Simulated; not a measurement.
Gradients around a point defect in ZnS with Se replacing S

Defect: Se replacing S, neutral cell, 24 atoms; a supercell of ZnS (space group P6_3mc) built from an entry of the Crystallography Open Database (COD), with all atoms left at the host's positions.

```cif
data_Zn12SeS11
_symmetry_space_group_name_H-M 'P31m'
_symmetry_Int_Tables_number 157
_cell_length_a 6.6211
_cell_length_b 6.6211
_cell_length_c 12.5200
_cell_angle_alpha 90.000
_cell_angle_beta 90.000
_cell_angle_gamma 120.000
loop_
_atom_site_label
_atom_site_type_symbol
_atom_site_symmetry_multiplicity
_atom_site_Wyckoff_symbol
_atom_site_fract_x
_atom_site_fract_y
_atom_site_fract_z
Zn1 Zn 3 c 0.6667 0.6667 0.0000
Zn4 Zn 3 c 0.6667 0.6667 0.5000
Zn7 Zn 1 a 0.0000 0.0000 0.2500
Zn8 Zn 2 b 0.3333 0.6667 0.2500
Zn10 Zn 3 c 0.0000 0.6667 0.7500
S13 S 3 c 0.6667 0.6667 0.1875
S16 S 3 c 0.6667 0.6667 0.6875
Se Se 1 a 0.0000 0.0000 0.4375
S20 S 2 b 0.3333 0.6667 0.4375
S22 S 3 c 0.0000 0.6667 0.9375
```

One atom of each set is listed.

The numbers come from a DFT calculation (PBE, plane waves and PAW, scalar-relativistic, 420 eV cutoff, Γ-centred 3×3×2 k-points, Fermi–Dirac smearing 0.01 eV).

Conventions: |V_zz| ≥ |V_yy| ≥ |V_xx|, η = (V_xx − V_yy)/V_zz, C_Q = eQV_zz/h.

Moments used: Q(67Zn) = 122.0 mb; Q(33S) = -69.40 mb. A dash for C_Q marks nuclei without such a moment.

The last gradient column comes from a run on the pure host: its own cell of 8 atoms at the same lattice, PBE, 10×10×3 k-points, atoms as given. Small differences can come from the two k-meshes.

Problem. What gradients do the nuclei at and around the defect feel?

Solution. The run is not spin-polarised.

```
site  atoms alike  distance (Å)  V_zz (10²¹ V/m²)     η  C_Q (MHz)  V_zz (η) in the pure host
  Se            1          0.00              0.52  0.00          –              S 0.18 (0.00)
 Zn4            3          2.34             -0.97  0.27      -2.87                0.18 (0.00)
 Zn7            1          2.35             -0.89  0.00      -2.63               0.007 (0.00)
 S20            2          3.82              0.40  0.00     -0.670                0.18 (0.00)
 S13            3          3.83             -0.13  0.88      0.213               0.098 (0.00)
 S16            3          3.83             0.098  0.57     -0.164               0.098 (0.00)
 Zn8            2          4.49             0.027  0.00      0.080               0.007 (0.00)
Zn10            3          4.49            -0.028  0.12     -0.082               0.007 (0.00)
 Zn1            3          5.91              0.20  0.06      0.579                0.18 (0.00)
 S22            3          6.64              0.21  0.09     -0.355                0.18 (0.00)
```

Against the pure host, among the host's own atoms, the gradient tensor moves most on Zn4 at 2.34 Å, by 0.90 along its most changed direction (V_zz from 0.18 to -0.97, now along another axis); on S22, the farthest listed (6.64 Å), it moves by 0.03. On Zn4 and S13 the largest value lies along another axis than in the host, so the two V_zz can't be compared directly.

The impurity has 4 Zn at 2.34–2.35 Å.

The defect repeats with the cell of 24 atoms, so it feels its images. S20, Zn8 and S22 lie about as near to a second image as to the first, so V_zz and η there (zeros too) aren't those beside a lone defect. The neighbours have not yet relaxed around the defect (largest force 0.79 eV/Å), and relaxing can change the values around it severalfold. Where η is near 1 the sign of V_zz means little.

Hardware: 1 thread of Arm Neoverse V1 (aarch64; 8 cores open to the job, memory cap 3.0 GiB, no GPU), a shared host with a load of 0.4 a core. Wall time 66 s, CPU time 66 s, peak memory 0.9 GiB.
